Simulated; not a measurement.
# ScHO2 under changes of volume

One of the cells (11.483 Å³/atom); the others are scaled copies at fixed shape and fractional positions:

```
Sc O H
1.0
     3.40191    0.00000    0.00000
     0.60276    3.81033    0.00000
     1.04411    0.34345    7.08719
Sc O H
2 4 2
Direct
  0.43456 0.80680 0.30637
  0.58882 0.18785 0.68356
  0.95756 0.84786 0.16332
  0.05860 0.15934 0.84116
  0.70577 0.70492 0.57230
  0.28446 0.29203 0.43124
  0.01992 0.03081 0.97563
  0.02857 0.47248 0.48693
```

The cell comes from a database or a generator and needn't be the stable form of this composition.

```yaml
Program: an electronic-structure code
Functional: PBE
Potentials_or_basis: built-in PAW
Cutoff: "420 eV (not typed: the program's choice for these potentials)"
k_mesh: 8 × 7 × 4
Occupations: fermi-dirac, width 0.05 eV
Spin: no spin polarisation
```

```tsv
volume (Å³/atom)	energy over the lowest point (meV/atom)	pressure (GPa)	gap on the mesh (eV)	largest force (eV/Å)
10.794	19.59	9.4	4.70	0.633
11.024	8.55	6.0	4.63	0.437
11.254	2.15	2.9	4.56	0.251
11.483	0.00	0.1	4.49	0.157
11.713	1.63	-2.4	4.42	0.277
11.943	?	?	?	?
12.172	14.97	-6.8	4.28	0.535
```

Task: What does the run at 11.943 Å³/atom give?

Result: Energy over the lowest point 6.73 meV/atom; pressure -4.7 GPa; gap on the mesh 4.35 eV; largest force 0.410 eV/Å.

Worked out: A Birch-Murnaghan fit of order 3 (a polynomial in V^(-2/3)) to the other rows has its minimum at 11.50 Å³/atom with B0 = V·E''(V) = 132 GPa and B' = 3.9 at fixed shape and positions, which overstates the stiffness. It gives 6.75 meV/atom at 11.943 Å³/atom, against the run's 6.73, and -dE/dV = -4.7 GPa, against -4.7. A straight line through the other rows of the gap, of slope -3.5 eV per unit of ln V, gives 4.35 eV, against the run's 4.35.

Energies are extrapolated to zero smearing.

Caveats: odd divisions of the mesh miss points on the zone boundary, where band edges often lie, so the gap on the mesh can be too wide.

A mesh can miss the band edges.

Time and hardware: 7 timed runs behind this (PBE single point; inputs of 8 atoms) took 5.6 to 8.8 s of wall time each (median 7.8 s), on 4 threads of Arm Neoverse V2. Launch command: `dft run input.yaml --threads 4 --pin off --max-ram 10240MiB --backend cpu --events-out ev --progress --plain --runs-dir out`. The hosts were shared, and the program was a development build.
